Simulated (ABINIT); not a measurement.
Sn2Ir in ABINIT: the effect of functional

Crystal: Sn2Ir.

```
Ir Sn
1.0
     0.00000    3.16900    3.16900
     3.16900    0.00000    3.16900
     3.16900    3.16900    0.00000
Ir Sn
1 2
Direct
  0.00000 0.00000 0.00000
  0.75000 0.75000 0.75000
  0.25000 0.25000 0.25000
```

Alike in all runs:

| Property | Result |
| --- | --- |
| Program | ABINIT 10.8.3 (patched build) |
| Task | band structure |
| Potentials or basis | JTH PAW PBE v2.0 |
| Cutoff | 707 eV |
| k mesh | 7 × 7 × 7 |
| Occupations | fermi-dirac, width 0.05 eV |
| Spin | no spin polarisation |

```csv
functional,pressure (GPa)
LDA,-2.7
PBEsol,-0.1
BLYP,12.4
AM05,-0.7
r2SCAN,?
SCAN,-1.9
```

Problem. What does the run with functional r2SCAN give?

Solution. Pressure 1.4 GPa.

Caveats: the PAW data sets were made with another functional, which shifts forces and pressure a little.

Timing: 6 timed runs behind this (inputs of 3 atoms) took 4.2 to 12 min of wall time each (median 4.4 min), on one thread of Arm Neoverse V2. The hosts were shared, so the times are rough.
